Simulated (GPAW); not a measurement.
# GaP (F-43m) in GPAW: notebook

Aim: see how the results for GaP move with the level of theory and the settings. Levels: BLYP+D3, SCAN+D3, r4SCAN, optPBE-vdW, PBE. Tasks: equation of state, band structure.

All numbers are computed with GPAW 26.7.0; they aren't measurements. Logs are shortened: lines on timing, memory, paths and dates and some standing lists are left out, and cuts for length are marked. The log counts tension as positive stress, the text compression.

**What was measured.**

From “Stacking defects in GaP nanowires: Electronic structure and optical properties”, 2018, arxiv:1810.01194, for a bulk crystal of GaP at 10 K: band gap 2.34 eV (indirect).

From “Phosphorous dimerization in GaP at high pressure”, 2017, arxiv:1709.06667, for a bulk crystal of GaP: bulk modulus 87.5 ± 0.6 GPa.

The runs below are set against these values where they give the same quantity.

## (1) The structure

It takes space group F-43m (No. 216, cubic). The conventional cell has a = 5.451 Å, b = 5.451 Å, c = 5.451 Å, α = 90.00°, β = 90.00°, γ = 90.00°. Ga (site symmetry -43m) is surrounded by 4 P at 2.36 Å. P (site symmetry -43m) is surrounded by 4 Ga at 2.36 Å.

## (2) Equation of state, BLYP+D3

Contents of run.py:

```python
from ase import Atoms
from ase.calculators.mixing import SumCalculator
from ase.eos import EquationOfState
from ase.io import Trajectory
from ase.units import GPa
from dftd3.ase import DFTD3
from gpaw import GPAW, PW, setup_paths

setup_paths.insert(0, '.')

atoms = Atoms(['Ga', 'P'],
              cell=[[0.0, 2.72525, 2.72525],
                    [2.72525, 0.0, 2.72525],
                    [2.72525, 2.72525, 0.0]],
              scaled_positions=[[0.0, 0.0, 0.0],
                                [0.75, 0.75, 0.75]],
              pbc=True)

traj = Trajectory('eos.traj', 'w')
volumes, energies = [], []
for x in [0.94, 0.96, 0.98, 1.0, 1.02, 1.04, 1.06]:
    a = atoms.copy()
    a.set_cell(atoms.cell * x**(1 / 3), scale_atoms=True)
    calc = GPAW(mode=PW(600),
                xc='BLYP',
                kpts={'size': (8, 8, 8), 'gamma': True},
                occupations={'name': 'fermi-dirac', 'width': 0.05},
                nbands=11,
                convergence={'density': 1e-05, 'energy': 1e-05},
                eigensolver='davidson',
                maxiter=150,
                txt=f'eos-{x:.2f}.txt')
    a.calc = SumCalculator([calc, DFTD3(method='blyp', damping='d3zero')])
    energies.append(a.get_potential_energy())
    volumes.append(a.get_volume())
    p = -a.get_stress()[:3].mean() / GPa
    calc.write(f'eos-{x:.2f}.gpw')
    traj.write(a)
    print(f'{x:.2f} {volumes[-1]:10.4f} A^3 {energies[-1]:14.6f} eV {p:9.3f} GPa', flush=True)

v0, e0, B = EquationOfState(volumes, energies, eos='birchmurnaghan').fit()
print(f'V0 = {v0:.4f} A^3, E0 = {e0:.6f} eV, B0 = {B / GPa:.2f} GPa')
```

Potentials or basis: PAW data sets generated in the run's folder for this functional, pw.

Command:

```console
> gpaw-setup -f BLYP Ga P
> OMP_NUM_THREADS=1 python run.py
```

The log of the run:

```text
__  _  _
 | _ |_)|_||  |
 |__||  | ||/\| - 26.7.0

Input parameters:
  mode=PW(ecut=600.0),
  convergence={'density': 1e-05, 'energy': 1e-05},
  eigensolver=Davidson(niter=2),
  kpts=MonkhorstPack(size=(8, 8, 8), gamma=True),
  maxiter=150,
  nbands=11,
  occupations=Occupations(name='fermi-dirac', width=0.05),
  xc=XC(name='BLYP')

Diagonalizing LCAO Hamiltonian
Converting LCAO to pw mode

                    P

       Ga

Atoms  # Å, Bohr magnetons
|   | symbol |        x |        y |        z |    initial magnetic moments |
|---|--------|----------|----------|----------|-----------------------------|
| 0 |     Ga | 0.000000 | 0.000000 | 0.000000 | ( 0.0000,  0.0000,  0.0000) |
| 1 |      P | 4.004426 | 4.004426 | 4.004426 | ( 0.0000,  0.0000,  0.0000) |

Unit cell  # Å
| periodic |        x |        y |        z |  lengths |    angles |
|----------|----------|----------|----------|----------|-----------|
|      yes | 0.000000 | 2.669617 | 2.669617 | 3.775409 | 60.000000 |
|      yes | 2.669617 | 0.000000 | 2.669617 | 3.775409 | 60.000000 |
|      yes | 2.669617 | 2.669617 | 0.000000 | 3.775409 | 60.000000 |

Number of symmetries: 24
Symmetry operations  # r_c * U_cc + t_c -> r_c
|    | kind |            matrix            |
|----|------|------------------------------|
|  0 |  E   |  1, 0, 0,  0, 1, 0,  0, 0, 1 |
|  1 |  σ   |  1, 0, 0,  0, 0, 1,  0, 1, 0 |
|  2 |  σ   |  1, 0,-1,  0, 1,-1,  0, 0,-1 |
|  3 |  C3  |  1, 0,-1,  0, 0,-1,  0, 1,-1 |
|  4 |  C3  |  1,-1, 0,  0,-1, 1,  0,-1, 0 |
|  5 |  σ   |  1,-1, 0,  0,-1, 0,  0,-1, 1 |
|  6 |  σ   |  0, 1, 0,  1, 0, 0,  0, 0, 1 |
|  7 |  C3  |  0, 1, 0,  0, 0, 1,  1, 0, 0 |
|  8 |  C2  |  0, 1,-1,  1, 0,-1,  0, 0,-1 |
|  9 |  S4  |  0, 1,-1,  0, 0,-1,  1, 0,-1 |
| 10 |  C3  |  0, 0, 1,  1, 0, 0,  0, 1, 0 |
| 11 |  σ   |  0, 0, 1,  0, 1, 0,  1, 0, 0 |
| 12 |  S4  |  0, 0,-1,  1, 0,-1,  0, 1,-1 |
| 13 |  C3  |  0, 0,-1,  0, 1,-1,  1, 0,-1 |
| 14 |  S4  |  0,-1, 1,  1,-1, 0,  0,-1, 0 |
| 15 |  C2  |  0,-1, 1,  0,-1, 0,  1,-1, 0 |
| 16 |  C3  |  0,-1, 0,  1,-1, 0,  0,-1, 1 |
| 17 |  S4  |  0,-1, 0,  0,-1, 1,  1,-1, 0 |
| 18 |  S4  | -1, 1, 0, -1, 0, 1, -1, 0, 0 |
| 19 |  C3  | -1, 1, 0, -1, 0, 0, -1, 0, 1 |
| 20 |  C3  | -1, 0, 1, -1, 1, 0, -1, 0, 0 |
| 21 |  S4  | -1, 0, 1, -1, 0, 0, -1, 1, 0 |
| 22 |  σ   | -1, 0, 0, -1, 1, 0, -1, 0, 1 |
| 23 |  C2  | -1, 0, 0, -1, 0, 1, -1, 1, 0 |

BZ-sampling:
  Number of BZ points: 512
  Number of IBZ points: 29

  Monkhorst-Pack size: [8, 8, 8]
  Monkhorst-Pack shift: [0.0625, 0.0625, 0.0625]

K-points  # in reciprocal-cell coordinates
|     |                                coordinates |     weight |
|-----|--------------------------------------------|------------|
|   0 | (  0.00000000,   0.00000000,   0.00000000) | 0.00195312 |
|   1 | (  0.12500000,   0.12500000,   0.00000000) | 0.01171875 |
|   2 | (  0.12500000,   0.12500000,   0.12500000) | 0.01562500 |
|   3 | (  0.25000000,   0.12500000,   0.12500000) | 0.02343750 |
|   4 | (  0.25000000,   0.25000000,   0.00000000) | 0.01171875 |
|   5 | (  0.25000000,   0.25000000,   0.12500000) | 0.04687500 |
|   6 | (  0.25000000,   0.25000000,   0.25000000) | 0.01562500 |
|   7 | (  0.37500000,   0.25000000,  -0.37500000) | 0.04687500 |
|   8 | (  0.37500000,   0.25000000,   0.12500000) | 0.04687500 |
|   9 | (  0.37500000,   0.25000000,   0.25000000) | 0.04687500 |
| ... |                                            |            |
|  28 | (  0.50000000,   0.50000000,   0.50000000) | 0.00781250 |

Plane wave coefficients: 1287
Cutoff: 600.0 eV

Spin-components: 1 (collinear spins)
Bands:           11
Projectors:      10
Spin-degeneracy: 2
Datatype:        complex128

Parallelization:
  kpt:    1
  domain: 1
  band:   1

Density:
  Valence electrons: 8.0
  Components: 1
  Grid points: [24 24 24]
  Charge: 0.0  # |e|

Potential:
  Grid points: [24 24 24]

species:
  Ga:
    name:    Gallium
    Z:       31.0
    valence: 3
    core:    28
    charge:  0.0  # [|e|]
    compensation charges:
      type: gauss
      rc: 0.37  # [Å]
      lmax: 2
    cutoffs:
      filter: 2.06  # [Å]
      core: 4.17  # [Å]
    projectors
    | kind |    occ | energy [eV] | rcut [Å] |
    |------|--------|-------------|----------|
    |   4s |  2.000 |      -8.903 |    1.164 |
    |   4p |  1.000 |      -2.515 |    1.164 |
    |    s |        |      18.309 |    1.164 |
    |    p |        |      24.697 |    1.164 |
    |    d |        |       0.000 |    1.164 |

    Using partial waves for Ga as LCAO basis

  P:
    name:    Phosphorus
    Z:       15.0
    valence: 5
    core:    10
    charge:  0.0  # [|e|]
    compensation charges:
      type: gauss
      rc: 0.30  # [Å]
      lmax: 2
    cutoffs:
      filter: 1.69  # [Å]
      core: 1.81  # [Å]
    projectors
    | kind |    occ | energy [eV] | rcut [Å] |
    |------|--------|-------------|----------|
    |   3s |  2.000 |     -13.831 |    0.953 |
    |   3p |  3.000 |      -5.357 |    0.953 |
    |    s |        |      13.380 |    0.953 |
    |    p |        |      21.855 |    0.953 |
    |    d |        |       0.000 |    0.953 |

    Using partial waves for P as LCAO basis

Reference energy: -62202.908923  # eV

eigensolver:
  Davidson
  Converge bands: occupied
  niter=2

density mixing:
  MSR1-Mixer
  Pratt-step length: 0.05
  Maximum mixing coefficient: 0.75
  Old densities: 10
  SVD Regularization: 0.005
  Good broyden scale: 1.0
  Trust region scale: 1.0
  Backstep threshold: 4.0
  History deletion threshold: 6.0
  Fourier metric: weight=20.0, sigma=0.015

occupation numbers:
  Fermi-Dirac:
    width: 0.0500  # eV

poisson solver:
  ecut: 4800.0  # eV

xc functional:
  name: BLYP with 2 nearest neighbor stencil

convergence criteria:
- Maximum integral of absolute [dens]ity change: 1e-05 electrons / valence electron
- Maximum [total energy] change in last 3 cyles: 1e-05 eV / valence electron
- Maximum integral of absolute [eigenst]ate change: 4e-08 eV^2 / valence electron
maximum number of iterations: 150

SCF iterations
|iter     | |      energy | eigst |  dens |
|---------|-|-------------|-------|-------|
|iter:   1| |   -7.693491 | -0.18 |       |
|iter:   2| |   -7.653116 | -1.98 | -0.81 |
|iter:   3| |   -7.453539 | -1.63 | -0.83 |
|iter:   4| |   -7.448441 | -3.20 | -1.54 |
|iter:   5| |   -7.448951 | -4.13 | -1.89 |
|iter:   6| |   -7.448982 | -4.99 | -2.62 |
|iter:   7| |   -7.448984c| -6.20 | -3.45 |
|iter:   8| |   -7.448985c| -7.08 | -4.01 |
|iter:   9| |   -7.448985c| -8.14c| -5.01c|

Converged in 9 steps
Energy contributions relative to reference atoms: (reference = -62202.908923)

Energy contributions:
  Kinetic:          37.895192
  Coulomb:         -32.817961
  Zero:              0.020887
  External:          0.000000
  Xc:              -12.547102
  Entropy:          -0.000000
  Spinorbit:         0.000000
  ----------------------------
  Free energy:      -7.448985
  Extrapolated:     -7.448985

dipole moment: (-10.621818, -10.621818, -10.621818)  # |e|*Ang

Fermi level: 6.866
Eigenvalues  # (at kpt = [0.000, 0.000, 0.000])
| band index |      eig [eV] | occ [0-2] |
|------------|---------------|-----------|
|          0 |        -6.886 |     2.000 |
|          1 |         6.035 |     2.000 |
|          2 |         6.035 |     2.000 |
|          3 |         6.035 |     2.000 |
|          4 |         8.372 |     0.000 |
|          5 |        10.003 |     0.000 |
|          6 |        10.003 |     0.000 |
|          7 |        10.003 |     0.000 |
|          8 |        15.416 |     0.000 |
|          9 |        15.932 |     0.000 |
|         10 |        15.978 |     0.000 |

Gap: 1.711 eV
Transition (v -> c):
  (s=0, k=0, n=3, [0.00, 0.00, 0.00]) -> (s=0, k=12, n=4, [0.38, 0.38, 0.00])
Direct/indirect transitions are different
Direct gap: 2.337 eV
Transition at: (s=0, k=0, n=3, [0.00, 0.00, 0.00])

Stress tensor  # eV/Ang^3
|         x |         y |         z |
|-----------|-----------|-----------|
| -0.095733 |  0.000000 |  0.000000 |
|  0.000000 | -0.095733 |  0.000000 |
|  0.000000 |  0.000000 | -0.095733 |

# Writing to eos-0.94.gpw (mode='')
```

Wall time 34 s (1 thread of AMD EPYC 9R14 (Zen 4), shared host); peak memory 0.22 GiB.

What came out:

| Item | Value |
| --- | --- |
| Equilibrium volume | 21.43 Å³/atom (rough: see the caveat) |
| Bulk modulus | 75 GPa (rough) |

Energy against volume, from the lowest point:
```tsv
volume (Å³/atom)	energy (meV/atom)
19.026	79.07
19.431	52.54
19.836	32.13
20.240	17.19
20.645	7.20
21.050	1.61
21.455	0.00
```

Caveat: the data sets keep Ga 3d, Li 1s and Be 1s frozen, and some such compounds lay over 1.5 % in volume off other programs; the minimum lies near or beyond the end of the volumes run.

## (3) Equation of state, SCAN+D3

Contents of run.py:

```python
from ase.calculators.mixing import SumCalculator
from ase.eos import EquationOfState
from ase.io import Trajectory
from ase.spacegroup import crystal
from ase.units import GPa
from dftd3.ase import DFTD3
from gpaw import GPAW, PW

# Ga 4a
# P 4c
atoms = crystal(['Ga', 'P'],
                basis=[[0.0, 0.0, 0.0],
                       [0.25, 0.25, 0.25]],
                spacegroup=216, setting=1,  # F-43m
                cellpar=[5.4505, 5.4505, 5.4505, 90.0, 90.0, 90.0],
                primitive_cell=True)

traj = Trajectory('eos.traj', 'w')
volumes, energies = [], []
for x in [0.94, 0.96, 0.98, 1.0, 1.02, 1.04, 1.06]:
    a = atoms.copy()
    a.set_cell(atoms.cell * x**(1 / 3), scale_atoms=True)
    calc = GPAW(mode=PW(600),
                xc='MGGA_X_SCAN+MGGA_C_SCAN',
                kpts={'size': (8, 8, 8), 'gamma': True},
                occupations={'name': 'fermi-dirac', 'width': 0.05},
                nbands=11,
                convergence={'density': 1e-05, 'energy': 1e-05},
                maxiter=150,
                txt=f'eos-{x:.2f}.txt')
    a.calc = SumCalculator([calc, DFTD3(method='scan', damping='d3zero')])
    energies.append(a.get_potential_energy())
    volumes.append(a.get_volume())
    p = -a.get_stress()[:3].mean() / GPa
    calc.write(f'eos-{x:.2f}.gpw')
    traj.write(a)
    print(f'{x:.2f} {volumes[-1]:10.4f} A^3 {energies[-1]:14.6f} eV {p:9.3f} GPa', flush=True)

v0, e0, B = EquationOfState(volumes, energies, eos='birchmurnaghan').fit()
print(f'V0 = {v0:.4f} A^3, E0 = {e0:.6f} eV, B0 = {B / GPa:.2f} GPa')
```

Potentials or basis: GPAW PAW data sets (gpaw-data 1.2.1), pw.

Command:

```console
> OMP_NUM_THREADS=1 python run.py
```

It took 1.7 min on 1 thread of AMD EPYC 9R45 (Zen 5), shared host; peak memory 0.56 GiB.

The run converged. Its results:

* Equilibrium volume: 20.40 Å³/atom (rough: see the caveat)
* Bulk modulus: 93 GPa (rough)

Energy against volume, from the lowest point:
```tsv
volume (Å³/atom)	energy (meV/atom)
19.026	30.33
19.431	14.35
19.836	4.45
20.240	0.00
20.645	0.40
21.050	5.17
21.455	13.83
```

Caveat: the data sets keep Ga 3d, Li 1s and Be 1s frozen, and some such compounds lay over 1.5 % in volume off other programs; the PAW data sets were made with another functional, which shifts forces and pressure a little.

(Part 1 of 2 ends here.)
